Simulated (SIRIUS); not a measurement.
# MgSe (F-43m) in SIRIUS: a series of runs

One crystal, MgSe, is run at these levels: PBEsol, PBE; tasks: single point, equation of state.

Everything below comes from runs of SIRIUS, more than one build. Logs are shortened: lines on timing, memory, paths and dates and some standing lists are left out, and cuts for length are marked. The log counts tension as positive stress, the text compression.

## Step 1: Starting point

Symmetry: F-43m, No. 216, cubic system. The conventional cell has a = 5.938 Å, b = 5.938 Å, c = 5.938 Å, α = 90.00°, β = 90.00°, γ = 90.00°. Se (site symmetry -43m) has 4 Mg at 2.57 Å as nearest neighbours. Mg (site symmetry -43m) is surrounded by 4 Se at 2.57 Å.

The cell comes from a database or a generator and needn't be the stable form of this composition.

## Step 2: Single point, PBEsol, 24.60 Å³/atom (volume scaled by 0.94)

sirius.json reads:

```json
{
  "control": {
    "processing_unit": "cpu",
    "verbosity": 2,
    "num_bands_to_print": 21,
    "print_forces": true,
    "print_stress": true
  },
  "parameters": {
    "electronic_structure_method": "pseudopotential",
    "xc_functionals": ["XC_GGA_X_PBE_SOL", "XC_GGA_C_PBE_SOL"],
    "gk_cutoff": 9.3,
    "pw_cutoff": 18.6,
    "ngridk": [8, 8, 8],
    "shiftk": [0, 0, 0],
    "smearing": "fermi_dirac",
    "smearing_width": 0.0018374661,
    "num_bands": 21,
    "num_mag_dims": 0,
    "num_dft_iter": 100,
    "energy_tol": 1e-08,
    "density_tol": 1e-06
  },
  "iterative_solver": {
    "type": "davidson",
    "min_tolerance": 1e-10
  },
  "mixer": {
    "type": "anderson",
    "beta": 0.7,
    "max_history": 8
  },
  "settings": {
    "tol_ne": 1e-10,
    "pseudo_grid_cutoff": 6.5
  },
  "unit_cell": {
    "lattice_vectors": [
      [0.0, 5.495928900712, 5.495928900712],
      [5.495928900712, 0.0, 5.495928900712],
      [5.495928900712, 5.495928900712, 0.0]
    ],
    "atom_coordinate_units": "lattice",
    "atom_types": ["Se", "Mg"],
    "atom_files": {
      "Se": "Se.json",
      "Mg": "Mg.json"
    },
    "atoms": {
      "Se": [
        [0.75, 0.75, 0.75]
      ],
      "Mg": [
        [0.0, 0.0, 0.0]
      ]
    }
  }
}
```

Potentials or basis: PseudoDojo 0.4.1 PBEsol standard (scalar relativistic).

On the command line:

```sh
> upf_to_json Se.upf
> upf_to_json Mg.upf
> OMP_NUM_THREADS=1 sirius.scf --input=sirius.json --output=out.json --task=0
```

Log:

```text
[info] SIRIUS version : 7.12.0
[info] number of MPI ranks           : 1
[info] MPI grid                      : 1 1
[info] maximum number of OMP threads : 1
[fft] FFT context for density and potential
[fft] =====================================
[fft]   comm size                             : 1
[fft]   plane wave cutoff                     : 18.6
[fft]   grid size                             : 50 50 50   total : 125000
[fft]   grid limits                           : -24 25   -24 25   -24 25
[fft]   number of G-vectors within the cutoff : 17923
[fft]   local number of G-vectors             : 17923
[fft]   number of G-shells                    : 960
[fft] FFT context for coarse grid
[fft] =====================================
[fft]   comm size                             : 1
[fft]   plane wave cutoff                     : 18.6
[fft]   grid size                             : 50 50 50   total : 125000
[fft]   grid limits                           : -24 25   -24 25   -24 25
[fft]   number of G-vectors within the cutoff : 17923
[fft]   local number of G-vectors             : 17923
[fft]   number of G-shells                    : 960
[unit cell] lattice vectors
[unit cell]   a1 :       0.0000000000      5.4959289007      5.4959289007
[unit cell]   a2 :       5.4959289007      0.0000000000      5.4959289007
[unit cell]   a3 :       5.4959289007      5.4959289007      0.0000000000
[unit cell] reciprocal lattice vectors
[unit cell]   b1 :      -0.5716217787      0.5716217787      0.5716217787
[unit cell]   b2 :       0.5716217787     -0.5716217787      0.5716217787
[unit cell]   b3 :       0.5716217787      0.5716217787     -0.5716217787
[unit cell] unit cell volume :       332.01164228 [a.u.^3]
[unit cell] 1/sqrt(omega)    :         0.05488117
[unit cell] MT volume        :         0.00000000 ( 0.00%)
[unit cell] IT volume        :       332.01164228 (100.00%)
[unit cell] number of atom types : 2
[unit cell] type id : 0 symbol : Se mt_radius :  11.970000 num_atoms : 1
[unit cell] type id : 1 symbol : Mg mt_radius :  15.090000 num_atoms : 1
[unit cell] total number of atoms : 2
[unit cell] number of symmetry classes : 2
[unit cell] number of PAW atoms : 0
[unit cell] atom id  type id  class id             position                      vector_field
[unit cell] ------------------------------------------------------------------------------------------
[unit cell]      0        0        0      0.75000   0.75000   0.75000      0.00000   0.00000   0.00000
[unit cell]      1        1        1      0.00000   0.00000   0.00000      0.00000   0.00000   0.00000
[unit cell] atom id         position (Cartesian, a.u.)
[unit cell] ---------------------------------------------
[unit cell]      0       8.243893    8.243893    8.243893
[unit cell]      1       0.000000    0.000000    0.000000
[unit cell] class id : 0 atom id : 0
[unit cell] class id : 1 atom id : 1
[unit cell] minimum bond length:     4.759614
[unit cell] total number of pseudo wave-functions: 14
[sym] space group number   : 216
[sym] international symbol : F-43m
[... 308 lines left out ...]
[find] Free energy (E-TS)             :    -180.50286002 (Ha),    -361.00572003 (Ry)
[find] band gap (eV)                  :       2.77901964
[find] Efermi                         :       0.24398957
[find] iteration : 10, RMS (target) : 5.3161e-07 (1.0000e-06) , energy difference (target) : -7.2248e-11 (1.0000e-08)
[find] bands are converged : true
[find] iterative solver converged : false
[find] converged after 11 SCF iterations!
[find] Charges and magnetic moments
[find] --------------------------------------------------------------------------------
[find] total charge          : 26.000000
[find] Energy
[find] --------------------------------------------------------------------------------
[find] valence_eval_sum               :     -27.64286716
[find] <rho|V^{XC}>                   :     -27.18751037
[find] <rho|E^{XC}>                   :     -31.82200418
[find] <mag|B^{XC}>                   :       0.00000000
[find] <rho|V^{H}>                    :     124.61196034
[find] one-electron contribution      :    -125.06731713 (Ha),    -250.13463426 (Ry)
[find] hartree contribution           :      62.30598017
[find] xc contribution                :     -31.82200418
[find] ewald contribution             :     -85.91952529
[find] PAW contribution               :       0.00000000
[find] smearing (-TS)                 :      -0.00000000
[find] SCF correction                 :       0.00000641
[find] Total energy                   :    -180.50286002 (Ha),    -361.00572003 (Ry)
[find] Free energy (E-TS)             :    -180.50286002 (Ha),    -361.00572003 (Ry)
[find] band gap (eV)                  :       2.77901964
[find] Efermi                         :       0.24398957
[ground_state] === stress tensor components [kbar] ===
[ground_state] === stress_kin ===
[ground_state] -66332.704848    0.000000    0.000000
[ground_state]     0.000000-66332.704848    0.000000
[ground_state]     0.000000    0.000000-66332.704848
[ground_state] === stress_har ===
[ground_state] -18404.023139   -0.000000    0.000000
[ground_state]    -0.000000-18404.023139    0.000000
[ground_state]     0.000000    0.000000-18404.023139
[ground_state] === stress_ewald ===
[ground_state] 25379.023446    0.000000    0.000000
[ground_state]     0.00000025379.023446    0.000000
[ground_state]     0.000000    0.00000025379.023446
[ground_state] === stress_vloc ===
[ground_state] 10479.144434   -0.000000    0.000000
[ground_state]    -0.00000010479.144434   -0.000000
[ground_state]     0.000000   -0.00000010479.144434
[ground_state] === stress_xc ===
[ground_state] -3906.477770    0.000000    0.000000
[ground_state]     0.000000-3906.477770    0.000000
[ground_state]     0.000000    0.000000-3906.477770
[ground_state] === stress_core ===
[ground_state] 11256.517338    0.000000    0.000000
[ground_state]     0.00000011256.517338    0.000000
[ground_state]     0.000000    0.00000011256.517338
[ground_state] === stress_nonloc ===
[ground_state] 41495.194272    0.000000    0.000000
[ground_state]     0.00000041495.194272    0.000000
[ground_state]     0.000000    0.00000041495.194272
[ground_state] === stress_us_nl ===
[ground_state] 41495.194272    0.000000    0.000000
[ground_state]     0.00000041495.194272    0.000000
[ground_state]     0.000000    0.00000041495.194272
[ground_state] === stress_total ===
[ground_state]   -33.326266    0.000000    0.000000
[ground_state]     0.000000  -33.326266   -0.000000
[ground_state]     0.000000   -0.000000  -33.326266
[ground_state] ==== total Forces in Ha/bohr =====
[ground_state] atom:    0, force:       0.0000000      0.0000000     -0.0000000
[ground_state] atom:    1, force:       0.0000000      0.0000000      0.0000000
[ground_state] ==== ultrasoft contribution from Qij =====
[ground_state] atom:    0, force:       0.0000000      0.0000000      0.0000000
[ground_state] atom:    1, force:       0.0000000      0.0000000      0.0000000
[ground_state] ==== non-local contribution from Beta-projector =====
[ground_state] atom:    0, force:       0.0000000      0.0000000      0.0000000
[ground_state] atom:    1, force:       0.0000000      0.0000000      0.0000000
[ground_state] ==== contribution from local potential =====
[ground_state] atom:    0, force:       0.0000000      0.0000000     -0.0000000
[ground_state] atom:    1, force:       0.0000000      0.0000000      0.0000000
[ground_state] ==== contribution from core density =====
[ground_state] atom:    0, force:       0.0000000      0.0000000      0.0000000
[ground_state] atom:    1, force:       0.0000000      0.0000000      0.0000000
[ground_state] ==== Ewald forces from ions =====
[ground_state] atom:    0, force:       0.0000000      0.0000000      0.0000000
[ground_state] atom:    1, force:       0.0000000      0.0000000      0.0000000
[~DFT_ground_state] local op. applied: 14910
[~DFT_ground_state] evp. work count: 2783.2
[~DFT_ground_state] number of iterative solver steps: 890
```

Wall time 58 s (1 thread of AMD EPYC 7R43 (Zen 3), shared host); peak memory 0.34 GiB.

Results:

- Free energy: -4911.7330 eV
- Pressure: 3.3 GPa
- Band gap on the k mesh: 2.78 eV

## Step 3: Single point, PBEsol, 25.12 Å³/atom (volume scaled by 0.96)

Changes to sirius.json since step 2:

```diff
@@ -38,5 +38,5 @@
     "lattice_vectors": [
-      [0.0, 5.495928900712, 5.495928900712],
-      [5.495928900712, 0.0, 5.495928900712],
-      [5.495928900712, 5.495928900712, 0.0]
+      [0.0, 5.534633900621, 5.534633900621],
+      [5.534633900621, 0.0, 5.534633900621],
+      [5.534633900621, 5.534633900621, 0.0]
     ],
```

Potentials or basis: PseudoDojo 0.4.1 PBEsol standard (scalar relativistic).

On the command line:

```sh
> upf_to_json Se.upf
> upf_to_json Mg.upf
> OMP_NUM_THREADS=1 sirius.scf --input=sirius.json --output=out.json --task=0
```

Wall time 50 s (1 thread of AMD EPYC 7R43 (Zen 3), shared host); peak memory 0.34 GiB.

The run converged. Its results:

```
Free energy            : -4911.7508 eV
Pressure               : 2.1 GPa
Band gap on the k mesh : 2.69 eV
```

## Step 4: Single point, PBEsol, 25.65 Å³/atom (volume scaled by 0.98)

Changes to sirius.json since step 3:

```diff
@@ -38,5 +38,5 @@
     "lattice_vectors": [
-      [0.0, 5.534633900621, 5.534633900621],
-      [5.534633900621, 0.0, 5.534633900621],
-      [5.534633900621, 5.534633900621, 0.0]
+      [0.0, 5.572804995831, 5.572804995831],
+      [5.572804995831, 0.0, 5.572804995831],
+      [5.572804995831, 5.572804995831, 0.0]
     ],
```

On the command line:

```sh
> upf_to_json Se.upf
> upf_to_json Mg.upf
> OMP_NUM_THREADS=1 sirius.scf --input=sirius.json --output=out.json --task=0
```

Wall time 54 s (1 thread of AMD EPYC 7R43 (Zen 3), shared host); peak memory 0.36 GiB.

It converged, with:

* Free energy: -4911.7609 eV
* Pressure: 1.0 GPa
* Band gap on the k mesh: 2.60 eV

## Step 5: Single point, PBEsol, 26.69 Å³/atom (volume scaled by 1.02)

Changes to sirius.json since step 4:

```diff
@@ -38,5 +38,5 @@
     "lattice_vectors": [
-      [0.0, 5.572804995831, 5.572804995831],
-      [5.572804995831, 0.0, 5.572804995831],
-      [5.572804995831, 5.572804995831, 0.0]
+      [0.0, 5.647616674384, 5.647616674384],
+      [5.647616674384, 0.0, 5.647616674384],
+      [5.647616674384, 5.647616674384, 0.0]
     ],
```

On the command line:

```sh
> upf_to_json Se.upf
> upf_to_json Mg.upf
> OMP_NUM_THREADS=1 sirius.scf --input=sirius.json --output=out.json --task=0
```

Wall time 62 s (1 thread of AMD EPYC 7R43 (Zen 3), shared host); peak memory 0.35 GiB.

Results (log left out):

| Item | Value |
| --- | --- |
| Free energy | -4911.7612 eV |
| Pressure | -0.9 GPa |
| Band gap on the k mesh | 2.43 eV |

## Step 6: Single point, PBEsol, 27.22 Å³/atom (volume scaled by 1.04)

Changes to sirius.json since step 5:

```diff
@@ -38,5 +38,5 @@
     "lattice_vectors": [
-      [0.0, 5.647616674384, 5.647616674384],
-      [5.647616674384, 0.0, 5.647616674384],
-      [5.647616674384, 5.647616674384, 0.0]
+      [0.0, 5.684290537506, 5.684290537506],
+      [5.684290537506, 0.0, 5.684290537506],
+      [5.684290537506, 5.684290537506, 0.0]
     ],
```

Potentials or basis: PseudoDojo 0.4.1 PBEsol standard (scalar relativistic).

On the command line:

```sh
> upf_to_json Se.upf
> upf_to_json Mg.upf
> OMP_NUM_THREADS=1 sirius.scf --input=sirius.json --output=out.json --task=0
```

It took 59 s on 1 thread of AMD EPYC 7R43 (Zen 3), shared host; peak memory 0.37 GiB.

Results (log left out):

```
Free energy            : -4911.7526 eV
Pressure               : -1.7 GPa
Band gap on the k mesh : 2.35 eV
```

## Step 7: Single point, PBEsol, 27.74 Å³/atom (volume scaled by 1.06)

Changes to sirius.json since step 6:

```diff
@@ -38,5 +38,5 @@
     "lattice_vectors": [
-      [0.0, 5.684290537506, 5.684290537506],
-      [5.684290537506, 0.0, 5.684290537506],
-      [5.684290537506, 5.684290537506, 0.0]
+      [0.0, 5.720497186064, 5.720497186064],
+      [5.720497186064, 0.0, 5.720497186064],
+      [5.720497186064, 5.720497186064, 0.0]
     ],
```

On the command line:

```sh
> upf_to_json Se.upf
> upf_to_json Mg.upf
> OMP_NUM_THREADS=1 sirius.scf --input=sirius.json --output=out.json --task=0
```

Run time: 60 s. Hardware: 1 thread of AMD EPYC 7R43 (Zen 3), shared host; peak memory 0.37 GiB.

The run converged. Its results:

```yaml
Free_energy: -4911.7389 eV
Pressure: -2.5 GPa
Band_gap_on_the_k_mesh: 2.27 eV
```

## Step 8: Equation of state, PBEsol

This step only gathers the single runs of the series.

Results:

| Property | Result |
| --- | --- |
| Equilibrium volume | 26.17 Å³/atom |
| Bulk modulus | 48 GPa |
| Pressure derivative of the bulk modulus | 4.1 |

Energy against volume, from the lowest point:
| volume (Å³/atom) | energy (meV/atom) |
| --- | --- |
| 24.600 | 15.55 |
| 25.123 | 6.68 |
| 25.646 | 1.62 |
| 26.170 | 0.00 |
| 26.693 | 1.49 |
| 27.216 | 5.79 |
| 27.740 | 12.63 |

## Step 9: Single point, PBE, 24.60 Å³/atom (volume scaled by 0.94)

Changes to sirius.json since step 7:

```diff
@@ -10,3 +10,3 @@
     "electronic_structure_method": "pseudopotential",
-    "xc_functionals": ["XC_GGA_X_PBE_SOL", "XC_GGA_C_PBE_SOL"],
+    "xc_functionals": ["XC_GGA_X_PBE", "XC_GGA_C_PBE"],
     "gk_cutoff": 9.3,
@@ -25,3 +25,4 @@
     "type": "davidson",
-    "min_tolerance": 1e-10
+    "min_tolerance": 1e-09,
+    "tolerance_scale": [0.1, 0.25]
   },
@@ -38,6 +39,7 @@
     "lattice_vectors": [
-      [0.0, 5.720497186064, 5.720497186064],
-      [5.720497186064, 0.0, 5.720497186064],
-      [5.720497186064, 5.720497186064, 0.0]
+      [0.0, 0.707106781187, 0.707106781187],
+      [0.707106781187, 0.0, 0.707106781187],
+      [0.707106781187, 0.707106781187, 0.0]
     ],
+    "lattice_vectors_scale": 7.7724171892,
     "atom_coordinate_units": "lattice",
```

Potentials or basis: PseudoDojo 0.4.1 PBE standard (scalar relativistic).

On the command line:

```sh
> upf_to_json Se.upf
> upf_to_json Mg.upf
> OMP_NUM_THREADS=1 sirius.scf --input=sirius.json --output=out.json --task=0
```

Run time: 52 s. Hardware: 1 thread of Arm Neoverse V2, shared host; peak memory 0.36 GiB.

The run converged. Its results:

```
Free energy            : -4917.6933 eV
Pressure               : 5.0 GPa
Band gap on the k mesh : 2.93 eV
```

## Step 10: Single point, PBE, 25.12 Å³/atom (volume scaled by 0.96)

Changes to sirius.json since step 9:

```diff
@@ -43,3 +43,3 @@
     ],
-    "lattice_vectors_scale": 7.7724171892,
+    "lattice_vectors_scale": 7.827154325,
     "atom_coordinate_units": "lattice",
```

On the command line:

```sh
> upf_to_json Se.upf
> upf_to_json Mg.upf
> OMP_NUM_THREADS=1 sirius.scf --input=sirius.json --output=out.json --task=0
```

It took 54 s on 1 thread of Arm Neoverse V2, shared host; peak memory 0.37 GiB.

It converged, with:

```yaml
Free_energy: -4917.7214 eV
Pressure: 3.7 GPa
Band_gap_on_the_k_mesh: 2.83 eV
```

## Step 11: Single point, PBE, 25.65 Å³/atom (volume scaled by 0.98)

Changes to sirius.json since step 10:

```diff
@@ -43,3 +43,3 @@
     ],
-    "lattice_vectors_scale": 7.827154325,
+    "lattice_vectors_scale": 7.8811364056,
     "atom_coordinate_units": "lattice",
```

On the command line:

```sh
> upf_to_json Se.upf
> upf_to_json Mg.upf
> OMP_NUM_THREADS=1 sirius.scf --input=sirius.json --output=out.json --task=0
```

Wall time 54 s (1 thread of Arm Neoverse V2, shared host); peak memory 0.38 GiB.

The run converged. Its results:

| Item | Value |
| --- | --- |
| Free energy | -4917.7415 eV |
| Pressure | 2.5 GPa |
| Band gap on the k mesh | 2.74 eV |

## Step 12: Single point, PBE, 26.69 Å³/atom (volume scaled by 1.02)

Changes to sirius.json since step 11:

```diff
@@ -43,3 +43,3 @@
     ],
-    "lattice_vectors_scale": 7.8811364056,
+    "lattice_vectors_scale": 7.986936096,
     "atom_coordinate_units": "lattice",
```

Potentials or basis: PseudoDojo 0.4.1 PBE standard (scalar relativistic).

On the command line:

```sh
> upf_to_json Se.upf
> upf_to_json Mg.upf
> OMP_NUM_THREADS=1 sirius.scf --input=sirius.json --output=out.json --task=0
```

Run time: 55 s. Hardware: 1 thread of Arm Neoverse V2, shared host; peak memory 0.38 GiB.

The run converged. Its results:

```
Free energy            : -4917.7604 eV
Pressure               : 0.5 GPa
Band gap on the k mesh : 2.57 eV
```

## Step 13: Single point, PBE, 27.22 Å³/atom (volume scaled by 1.04)

Changes to sirius.json since step 12:

```diff
@@ -43,3 +43,3 @@
     ],
-    "lattice_vectors_scale": 7.986936096,
+    "lattice_vectors_scale": 8.0388007706,
     "atom_coordinate_units": "lattice",
```

On the command line:

```sh
> upf_to_json Se.upf
> upf_to_json Mg.upf
> OMP_NUM_THREADS=1 sirius.scf --input=sirius.json --output=out.json --task=0
```

Wall time 56 s (1 thread of Arm Neoverse V2, shared host); peak memory 0.38 GiB.

The run converged. Its results:

```
Free energy            : -4917.7605 eV
Pressure               : -0.4 GPa
Band gap on the k mesh : 2.49 eV
```

## Step 14: Single point, PBE, 27.74 Å³/atom (volume scaled by 1.06)

Changes to sirius.json since step 13:

```diff
@@ -43,3 +43,3 @@
     ],
-    "lattice_vectors_scale": 8.0388007706,
+    "lattice_vectors_scale": 8.090004704,
     "atom_coordinate_units": "lattice",
```

On the command line:

```sh
> upf_to_json Se.upf
> upf_to_json Mg.upf
> OMP_NUM_THREADS=1 sirius.scf --input=sirius.json --output=out.json --task=0
```

Wall time 57 s (1 thread of Arm Neoverse V2, shared host); peak memory 0.4 GiB.

Results (log left out):

```
Free energy            : -4917.7552 eV
Pressure               : -1.2 GPa
Band gap on the k mesh : 2.41 eV
```

## Step 15: Equation of state, PBE

Potentials or basis: PseudoDojo 0.4.1 PBE standard (scalar relativistic).

No new run: the results of the series are fitted here.

Results:

```yaml
Equilibrium_volume: 26.96 Å³/atom
Bulk_modulus: 45 GPa
Pressure_derivative_of_the_bulk_modulus: 4.1
```

Energy against volume, from the lowest point:
```tsv
volume (Å³/atom)	energy (meV/atom)
24.600	33.62
25.123	19.54
25.646	9.50
26.170	3.13
26.693	0.06
27.216	0.00
27.740	2.65
```
